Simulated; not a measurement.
Input of a run:

The input input.yaml:

```yaml
crystal:
  lattice:
    - [0.0, 3.04235, 3.04235]
    - [3.04235, 0.0, 3.04235]
    - [3.04235, 3.04235, 0.0]
  atoms:
    - { symbol: Sr, position: [0.0, 0.0, 0.0] }
hamiltonian:
  xc: pbe
  pseudopotentials: { kind: paw }
kpoints:
  mp_grid: { grid: [8, 8, 8] }
scf:
  occupations: { method: fermi_dirac, width: 0.05 }
output:
  forces: true
  stress: true
  eigenvalues: true
relax:
  f_tol: 0.01
  max_steps: 40
  cell: { stress_tol: 0.05, p_target: 10.0 }
```

Potentials or basis: built-in PAW.

The run is started by

```bash
$ dft run input.yaml --threads 2 --pin off --max-ram 5632MiB --backend cpu --events-out ev --progress --plain --runs-dir out
```

Question: Predict the relaxed volume.

Answer: 35.74 Å³/atom.

Question: Predict the space group after relaxing (to 0.05 Å).

Answer: Fm-3m (No. 225).

Question: Estimate the band gap on the k mesh.

Answer: None (metal or under the smearing width).

The path:
```
step  energy change (eV)  largest force (eV/Å)  volume (Å³)
   1              0.0000                0.0000        56.32
   2              0.0291                0.0000        48.48
   3              0.1761                0.0000        41.40
   4              0.4841                0.0000        35.05
   5              0.4397                0.0000        35.74
   6              0.4399                0.0000        35.74
```

Caveat: the volume moved by over 15 %; the plane-wave basis is chosen anew once the cell has moved, so the energies of steps on either side of that aren't comparable.

Run time: the PBE cell relaxation behind this needed 3.5 s of wall time on 2 threads of Arm Neoverse V1, with a peak memory of 0.29 GiB. The host was shared with other jobs. The program was a development build.
